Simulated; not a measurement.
**CuCl2: the effect of functional**

CuCl2:

```xyz
3
Lattice="-2.2244 2.2244 6.7672 2.2244 -2.2244 6.7672 2.2244 2.2244 -6.7672" Properties=species:S:1:pos:R:3 pbc="T T T"
Cu    0.0000    0.0000    0.0000
Cl    2.2244    0.0000    0.0000
Cl    0.0000    2.2244    0.0000
```

Measurements of this composition are mostly on another form, of space group No. 12.

The cell isn't the ideal one: volume scaled by 0.96.

Alike in all runs:

| Quantity | Value |
| --- | --- |
| Program | unnamed code |
| Task | single point |
| Potentials or basis | all-electron LAPW, scalar-relativistic |
| Basis error allowed | 0.002 eV/atom |
| k mesh | 8 × 8 × 8 |
| Occupations | fermi-dirac, width 0.05 eV |
| Spin | no spin polarisation |

Task: One run gave: pressure 0.7 GPa. Which functional did it use?
A. PBEsol
B. LDA
C. r2SCAN

Result: C.

```csv
functional,cutoff,pressure (GPa)
LDA,295 eV (chosen from the basis error),-1.0
PBEsol,294 eV (chosen from the basis error),0.0
r2SCAN,294 eV (chosen from the basis error),0.7
```

Caveats: an odd number of electrons without spin polarisation forces a metal; a magnetic or distorted state may lie lower; the run has no spin polarisation.

Wall times with 3 atoms in the input: PBEsol single point, 44 s; LDA single point, 46 s; r2SCAN single point, 48 s. They ran on 2 threads of AMD EPYC 7R43 (Zen 3). Each time covers all that its run computed. The hosts were shared, so the times are rough. The program was a development build.
